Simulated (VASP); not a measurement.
# H11Cl4O4 (a cell with a defect) in VASP: notebook

The runs below take H11Cl4O4 (a cell with a defect) through single point, with PBE.

Everything below comes from runs of VASP 6.6.1. Logs are shortened: lines on timing, memory, paths and dates and some standing lists are left out, and cuts for length are marked.

### 1 Starting point

The cell holds a defect, 19 atoms: a = 6.528 Å, b = 6.528 Å, c = 6.528 Å, α = 94.19°, β = 94.19°, γ = 94.19°.

### 2 Single point, PBE

File INCAR:

```
PREC = Accurate ; ENCUT = 520
EDIFF = 1E-6 ; ISMEAR = -1
SIGMA = 0.05 ; LREAL = Auto
LASPH = T ; NELM = 100
ALGO = Fast ; ISIF = 2
LWAVE = F ; LCHARG = T
GGA = PE ; LELF = T
LVHAR = T ; NBANDS = 46
NELECT = 64.0
```

File KPOINTS:

```
regular mesh
0
Gamma
  2 2 2
```

File POSCAR:

```
H11Cl4O4
1.0
   -4.7818700000     -2.7608140000      3.4831940000
    4.7818700000     -2.7608140000      3.4831940000
    0.0000000000      5.5216280000      3.4831940000
H Cl O
11 4 4
Direct
    0.3550326926      0.4782271751      0.4567630250
    0.5029624172      0.2783640906      0.4145873574
    0.4323471113      0.4618753085      0.2198412815
    0.7992751215      0.9792883799      0.4546454442
    0.9700730378      0.7750447330      0.4595828573
    0.9735531976      0.9763763609      0.2877580351
    1.0098644845      0.5419931287      0.9408258261
    1.0225058600      0.3700832722      1.1053768151
    0.3387141725      1.0058172096      0.9692071004
    0.4919752248      0.8067265669      0.8720931740
    0.4740583632      1.0094765155      0.7523440302
    0.0165119063     -0.0248735768      0.0494446535
    0.4360073184      0.4813661424     -0.0206103175
    0.5681982069      0.0561809417      0.5285569210
    0.0136923113      0.5519754516      0.5354767614
    0.4866289149      0.4312321768      0.3868322444
    0.9566556034      0.9487925707      0.4517848713
    0.9171399225      0.4218734263      0.9945919572
    0.4625322972      0.9658709492      0.8988573081
```

Potentials or basis: VASP PAW PBE potentials, release 64 (H, Cl, O).

Launch:

```
> cat potpaw_PBE.64/H/POTCAR potpaw_PBE.64/Cl/POTCAR potpaw_PBE.64/O/POTCAR > POTCAR
> mpirun -np 1 vasp_std > vasp.out
```

OUTCAR:

```text
PREC = Accurate
   ENCUT = 520
   EDIFF = 1E-6
   ISMEAR = -1
   LREAL = Auto
   LASPH = T
   NELM = 100
   ISIF = 2
   GGA = PE
   NELECT = 64.0

 ion  position               nearest neighbor table
   1  0.355  0.478  0.457-  16 1.06
   2  0.503  0.278  0.415-  16 1.04  14 1.74
   3  0.432  0.462  0.220-  16 1.16  13 1.59
   4  0.799  0.979  0.455-  17 1.06  14 1.72
   5  0.970  0.775  0.460-  17 1.15  15 1.61
   6  0.974  0.976  0.288-  17 1.11  12 1.60
   7  0.010  0.542  0.941-  18 1.05
   8  0.023  0.370  0.105-  18 1.05
   9  0.339  0.006  0.969-  19 1.00
  10  0.492  0.807  0.872-  19 1.07
  11  0.474  0.009  0.752-  19 1.02  14 1.67
  12  0.017  0.975  0.049-   6 1.60
  13  0.436  0.481  0.979-   3 1.59
  14  0.568  0.056  0.529-  11 1.67   4 1.72   2 1.74
  15  0.014  0.552  0.535-   5 1.61
  16  0.487  0.431  0.387-   2 1.04   1 1.06   3 1.16
  17  0.957  0.949  0.452-   4 1.06   6 1.11   5 1.15
  18  0.917  0.422  0.995-   7 1.05   8 1.05
  19  0.463  0.966  0.899-   9 1.00  11 1.02  10 1.07

  LATTYP: Found a trigonal (rhomboedric) cell.
 ALAT       =     6.5284772406
 COS(alpha) =    -0.0730049790

  Lattice vectors:

 A1 = (  -4.7818700000,  -2.7608140000,   3.4831940000)
 A2 = (   4.7818700000,  -2.7608140000,   3.4831940000)
 A3 = (   0.0000000000,   5.5216280000,   3.4831940000)

Analysis of symmetry for initial positions (statically):
=====================================================================
 Subroutine PRICEL returns:
 Original cell was already a primitive cell.

 Routine SETGRP: Setting up the symmetry group for a
 trigonal (rhombohedral) supercell.

 Subroutine GETGRP returns: Found  1 space group operations
 (whereof  1 operations were pure point group operations)
 out of a pool of 12 trial point group operations.

The static configuration has the point symmetry C_1 .

Analysis of symmetry for dynamics (positions and initial velocities):
=====================================================================
 Subroutine PRICEL returns:
 Original cell was already a primitive cell.

 Routine SETGRP: Setting up the symmetry group for a
 trigonal (rhombohedral) supercell.

 Subroutine GETGRP returns: Found  1 space group operations
 (whereof  1 operations were pure point group operations)
 out of a pool of 12 trial point group operations.

[... 121 lines left out ...]
   IBRION =     -1    ionic relax: 0-MD 1-quasi-New 2-CG
   NFREE  =      0    steps in history (QN), initial steepest desc. (CG)
   ISIF   =      2    stress and relaxation
   ISYM   =      2    0-nonsym 1-usesym 2-fastsym
   POTIM  = 0.5000    time-step for ionic-motion
   TEBEG  =    0.0;   TEEND  =   0.0 temperature during run
   PSTRESS=    0.0 pullay stress
   NELECT =      64.0000    total number of electrons
   NUPDOWN=      -1.0000    fix difference up-down
   EMIN   =  10.00;   EMAX   =-10.00  energy-range for DOS
   EFERMI =   0.00;   METHOD = LEGACY
   ISMEAR =    -1;   SIGMA  =   0.05  broadening in eV -4-tet -1-fermi 0-gaus
   EFERMI_NEDOS =   21; number of points for ismear=-14 and -15
   IALGO  =     68    algorithm
   IMIX   =      4    mixing-type and parameters
     AMIX     =   0.40;   BMIX     =  1.00
     AMIX_MAG =   1.60;   BMIX_MAG =  1.00
  volume/ion in A,a.u.               =      14.52        98.00
  Fermi-wavevector in a.u.,A,eV,Ry     =   1.005882  1.900841 13.766346  1.011798
  Thomas-Fermi vector in A             =   2.138589
   LORBIT       =      0    0 simple, 1 ext, 2 COOP (PROOUT), +10 PAW based schemes
   GGA     = PE    functional components
   LHFCALC =     F    Hartree Fock is set to
   AEXX    =    0.0000 exact exchange contribution
   IVDW    =     0    specifies the selected vdW correction
   LEPSILON=     F    determine dielectric tensor
   LRPA    =     F    only Hartree local field effects (RPA)
 non-spin polarized calculation
 RMM-DIIS sequential band-by-band and
  energy-cutoff  :      520.00
  volume of cell :      275.91
 maximum number of plane-waves:      7454
 NGX is ok and might be reduce to    50
   NGX = 25   NGY = 25   NGZ = 25

 number of electron      63.9999999 magnetization

 Free energy of the ion-electron system (eV)
  ---------------------------------------------------
  ext. energy  EPLUGINS =         0.00000000
  ---------------------------------------------------
  free energy    TOTEN  =       -79.38349243 eV

  energy without entropy =      -79.38349243  energy(sigma->0) =      -79.38349243

 E-fermi :  -0.3579     XC(G=0):  -7.0167

 val. band max:       -1.5459993445   @ k =   0.0000   0.0000   0.0000
 cond. band min:       1.9686738463   @ k =   0.0000   0.0000   0.0000
 fundamental gap:      3.5146731908
 Fermi energy:        -0.3578587532

 k-point     1 :       0.0000    0.0000    0.0000
  band No.  band energies     occupation
      1     -24.2722      2.00000
      2     -22.8762      2.00000
      3     -21.4692      2.00000
      4     -19.4361      2.00000
      5     -16.7166      2.00000
      6     -15.4025      2.00000
[... 365 lines left out ...]
     43       6.9994      0.00000
     44       7.4039      0.00000
 [bands above 44 left out]

------------------------ aborting loop because EDIFF is reached ----------------------------------------

  FORCE on cell =-STRESS in cart. coord.  units (eV):
  Direction    XX          YY          ZZ          XY          YZ          ZX
  --------------------------------------------------------------------------------------
  -------------------------------------------------------------------------------------
  Total        1.9274980     10.0205542      2.6755501     -0.8251484      2.8911553      0.3027882
  in kB       11.1928500     58.1886789     15.5367380     -4.7915807     16.7887431      1.7582707
  external PRESSURE =      28.3060890 kB  Pullay stress =       0.0000000 kB

 VOLUME and BASIS-vectors are now :
 -----------------------------------------------------------------------------
  energy-cutoff  :      520.00
  volume of cell :      275.91
      direct lattice vectors                 reciprocal lattice vectors
    -4.781870000 -2.760814000  3.483194000    -0.104561605 -0.060368669  0.095697608
     4.781870000 -2.760814000  3.483194000     0.104561605 -0.060368669  0.095697608
     0.000000000  5.521628000  3.483194000     0.000000000  0.120737338  0.095697608

 POSITION                                       TOTAL-FORCE (eV/Angst)
 -----------------------------------------------------------------------------------
      0.58910      0.22160      4.49340        -1.566898     -0.590311      0.134218
     -1.07400      0.13210      4.16560         0.559574     -0.222606      0.301041
      0.14120     -1.25490      3.88050        -1.058178     -0.224898      0.355966
      0.86080     -2.39990      7.77870        -1.746211     -0.141092      1.089052
     -0.93260     -2.28030      7.67940         0.809375     -0.211985      0.742398
      0.01350     -3.79450      7.79430        -0.595882      0.889643      0.632632
[... 11 lines left out ...]
     -2.36830      1.79500      8.12840        -1.551989     -1.054977      3.205035
      2.40690      1.01960      8.10630        -2.609064      0.758941     -0.510868
 -----------------------------------------------------------------------------------
    total drift:                               -0.003093      0.008567      0.000123

  FREE ENERGIE OF THE ION-ELECTRON SYSTEM (eV)
  ---------------------------------------------------
  free  energy   TOTEN  =       -79.3834924281 eV

  energy  without entropy=      -79.3834924280  energy(sigma->0) =      -79.38349243
```

OSZICAR:

```text
N       E                     dE             d eps       ncg     rms          rms(c)
DAV:   1     0.415619036155E+03    0.41562E+03   -0.28101E+04   736   0.118E+03
DAV:   2    -0.403273368635E+02   -0.45595E+03   -0.43799E+03   958   0.256E+02
DAV:   3    -0.848723467267E+02   -0.44545E+02   -0.44287E+02   912   0.878E+01
DAV:   4    -0.855775892915E+02   -0.70524E+00   -0.70344E+00   936   0.124E+01
DAV:   5    -0.855923006464E+02   -0.14711E-01   -0.14703E-01   904   0.175E+00    0.154E+01
RMM:   6    -0.795918251463E+02    0.60005E+01   -0.17374E+01   914   0.156E+01    0.704E+00
RMM:   7    -0.794574393882E+02    0.13439E+00   -0.19587E+00   941   0.507E+00    0.484E+00
RMM:   8    -0.793848079956E+02    0.72631E-01   -0.47185E-01   943   0.282E+00    0.781E-01
RMM:   9    -0.793818353384E+02    0.29727E-02   -0.11410E-01   956   0.113E+00    0.398E-01
RMM:  10    -0.793833615591E+02   -0.15262E-02   -0.34678E-02   939   0.649E-01    0.212E-01
RMM:  11    -0.793832395820E+02    0.12198E-03   -0.61586E-03   975   0.291E-01    0.123E-01
RMM:  12    -0.793834702121E+02   -0.23063E-03   -0.22919E-03   933   0.182E-01    0.480E-02
RMM:  13    -0.793834719867E+02   -0.17746E-05   -0.73413E-04   996   0.880E-02    0.178E-02
RMM:  14    -0.793834942957E+02   -0.22309E-04   -0.18553E-04   988   0.486E-02    0.169E-02
RMM:  15    -0.793834913269E+02    0.29688E-05   -0.27568E-05   962   0.205E-02    0.777E-03
RMM:  16    -0.793834931655E+02   -0.18386E-05   -0.15691E-05   949   0.163E-02    0.569E-03
RMM:  17    -0.793834924281E+02    0.73742E-06   -0.27059E-06   757   0.671E-03
   1 F= -.79383492E+02 E0= -.79383492E+02  d E =-.250412E-10
```

stdout:

```text
POSCAR found type information on POSCAR H ClO
 POSCAR found :  3 types and      19 ions
 scaLAPACK will be used
 LDA part: xc-table for (Slater+PW92), standard interpolation
 POSCAR, INCAR and KPOINTS ok, starting setup
 FFT: planning ... GRIDC
 FFT: planning ... GRID_SOFT
 FFT: planning ... GRID
 WAVECAR not read
 entering main loop
 the old and the new charge density differ
 old charge density:    63.00000 new   64.00000
    0.154E+01
```

It took 2.1 min on 1 thread of Intel Xeon Platinum 8559C (Emerald Rapids), shared host; peak memory 0.37 GiB.

What came out:

```yaml
Free_energy: -79.3835 eV
Largest_force: 3.714 eV/Å
Band_gap_on_the_k_mesh: 3.51 eV, direct
```

Forces on the atoms (eV/Å):
```
H   -1.567 -0.590  0.134
H    0.560 -0.223  0.301
H   -1.058 -0.225  0.356
H   -1.746 -0.141  1.089
H    0.809 -0.212  0.742
H   -0.596  0.890  0.633
H   -0.269  2.225 -1.549
H    2.037 -1.208 -1.712
H    0.028  0.604 -0.893
H    2.035  1.134  1.073
H    0.641 -0.528  0.326
Cl  -0.479 -1.367 -0.280
Cl   0.613 -0.783 -0.339
Cl   0.397 -0.252 -1.090
Cl  -1.040 -0.053 -0.100
O    2.966  1.238 -0.217
O    0.829 -0.213 -1.168
O   -1.552 -1.055  3.205
O   -2.609  0.759 -0.511
```

Levels at points of the mesh, in eV from the valence-band top:
| k point | band 30 | band 31 | band 32 | band 33 | band 34 | band 35 |
| --- | --- | --- | --- | --- | --- | --- |
| (0.00, 0.00, 0.00) | -1.01 | -0.91 | 0.00 | 3.51 | 5.48 | 5.78 |
| (0.50, 0.00, 0.00) | -1.07 | -0.99 | -0.05 | 4.26 | 5.45 | 6.09 |
| (0.00, 0.50, 0.00) | -1.03 | -0.90 | -0.17 | 4.59 | 5.02 | 6.23 |
| (0.00, 0.00, 0.50) | -0.98 | -0.96 | -0.08 | 4.34 | 4.97 | 6.41 |
| (0.50, 0.50, 0.00) | -1.12 | -0.98 | -0.23 | 5.04 | 5.54 | 6.20 |
| (0.50, 0.00, 0.50) | -1.05 | -0.92 | -0.17 | 4.69 | 5.55 | 6.33 |
| (0.00, 0.50, 0.50) | -1.04 | -0.94 | -0.28 | 4.96 | 5.62 | 5.93 |
| (0.50, 0.50, 0.50) | -1.09 | -0.89 | -0.41 | 5.15 | 5.80 | 6.23 |

Caveat: the k mesh is coarse (spacing up to 0.48 Å⁻¹), so the values aren't converged; the cell carries a net charge on a neutralising background, which shifts energy and pressure; the cell is charged against a uniform background, so pressure and absolute levels hang on convention. PBE gaps usually lie below the measured ones, often by a third to a half.

(Part 1 of 2 ends here.)
